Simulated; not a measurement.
NiS:

```xyz
4
Lattice="3.4250 0.0000 0.0000 -1.7125 2.9661 0.0000 0.0000 0.0000 5.3400" Properties=species:S:1:pos:R:3 pbc="T T T"
Ni    0.0000    0.0000    2.6700
Ni    0.0000    0.0000    0.0000
S     1.7125    0.9887    4.0050
S     0.0000    1.9774    1.3350
```

```yaml
Program: an electronic-structure code
Task: relaxation of cell and atoms
Functional: PBE
Potentials_or_basis: built-in PAW
Cutoff: "420 eV (not typed: the program's choice for these potentials)"
k_mesh: 9 × 9 × 5
Occupations: fermi-dirac, width 0.05 eV
Spin: collinear spin, ferromagnetic start
Starting_moments: "[1.0, 1.0, 0.0, 0.0] μB"
```

At the start: volume 13.56 Å³/atom.

**Question.** How do energy, volume and symmetry change on relaxing?

**Answer.** It ends after 5 steps and the volume is 13.39 Å³/atom (-1.3 %); space group P6_3/mmc (No. 194, to 0.05 Å); moment 0.00 μB per cell.

The path:
| step | energy change (eV) | largest force (eV/Å) | volume (Å³) |
| --- | --- | --- | --- |
| 1 | 0.0000 | 0.0000 | 54.25 |
| 2 | -0.0154 | 0.0000 | 53.92 |
| 3 | -0.0190 | 0.0000 | 53.54 |
| 4 | -0.0191 | 0.0000 | 53.55 |
| 5 | -0.0188 | 0.0000 | 53.55 |

Final structure:
```cif
data_structure
_symmetry_space_group_name_H-M 'P 1'
_symmetry_Int_Tables_number 1
_cell_length_a 3.4502
_cell_length_b 3.4502
_cell_length_c 5.1948
_cell_angle_alpha 90.000
_cell_angle_beta 90.000
_cell_angle_gamma 120.000
_cell_volume 53.55
loop_
_atom_site_label
_atom_site_type_symbol
_atom_site_fract_x
_atom_site_fract_y
_atom_site_fract_z
_atom_site_occupancy
Ni1 Ni 0.00000 0.00000 0.50000 1
Ni2 Ni 0.00000 0.00000 0.00000 1
S1 S 0.66667 0.33333 0.75000 1
S2 S 0.33333 0.66667 0.25000 1
```

Caveat: the plane-wave basis is chosen anew once the cell has moved, so the energies of steps on either side of that aren't comparable; the starting moments weren't kept.

Run time: the PBE cell relaxation behind this (4 atoms in its input) needed 21 s of wall time on 2 threads of Arm Neoverse V1, with a peak memory of 0.4 GiB. The command was `dft run input.yaml --threads 2 --pin off --max-ram 5632MiB --backend cpu --events-out ev --progress --plain --runs-dir out`. The host was shared with other jobs. The program was a development build.
